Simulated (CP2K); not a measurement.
## TiPd under changes of volume

One of the cells (16.079 Å³/atom); the others are scaled copies at fixed shape and fractional positions:

```xyz
2
Lattice="3.1800 0.0000 0.0000 0.0000 3.1800 0.0000 0.0000 0.0000 3.1800" Properties=species:S:1:pos:R:3 pbc="T T T"
Pd    0.0000    0.0000    0.0000
Ti    1.5900    1.5900    1.5900
```

- Program: CP2K 2026.2
- Functional: r2SCAN
- Potentials or basis: POTENTIAL_UZH Pd GTH-SCAN-q18, Ti GTH-SCAN-q12; TZVP-MOLOPT-SCAN-GTH basis
- Density cutoff: 9184 eV
- k mesh: 8 × 8 × 8
- Occupations: fermi-dirac, width 0.0259 eV
- Spin: no spin polarisation

```tsv
volume (Å³/atom)	energy over the lowest point (meV/atom)	pressure (GPa)
15.114	?	?
15.436	11.60	6.6
15.757	2.17	2.8
16.079	0.00	-0.6
16.400	4.33	-3.6
16.722	14.43	-6.3
17.043	29.65	-8.8
```

Question: What does the run at 15.114 Å³/atom give?

Answer: Energy over the lowest point 29.12 meV/atom; pressure 10.8 GPa.

Worked out: A Birch-Murnaghan fit of order 3 (a polynomial in V^(-2/3)) to the other rows has its minimum at 16.02 Å³/atom with B0 = V·E''(V) = 164 GPa and B' = 4.8. It gives 29.26 meV/atom at 15.114 Å³/atom, against the run's 29.12, and -dE/dV = 11.0 GPa, against 10.8.

Energies are extrapolated to zero smearing.

Caveats: the basis of atomic orbitals isn't converged, which shifts pressures, moduli and gaps.

Time and hardware: 7 timed runs behind this (r2SCAN single point; inputs of 2 atoms) needed 1.8 to 2.8 min of wall time each (median 2.4 min), on one thread of Intel Xeon 6975P-C (Granite Rapids). Launch command: `OMP_NUM_THREADS=1 cp2k.psmp -i tipd_eos.inp -o tipd_eos.out`. The hosts were shared with other jobs, which can slow a run.
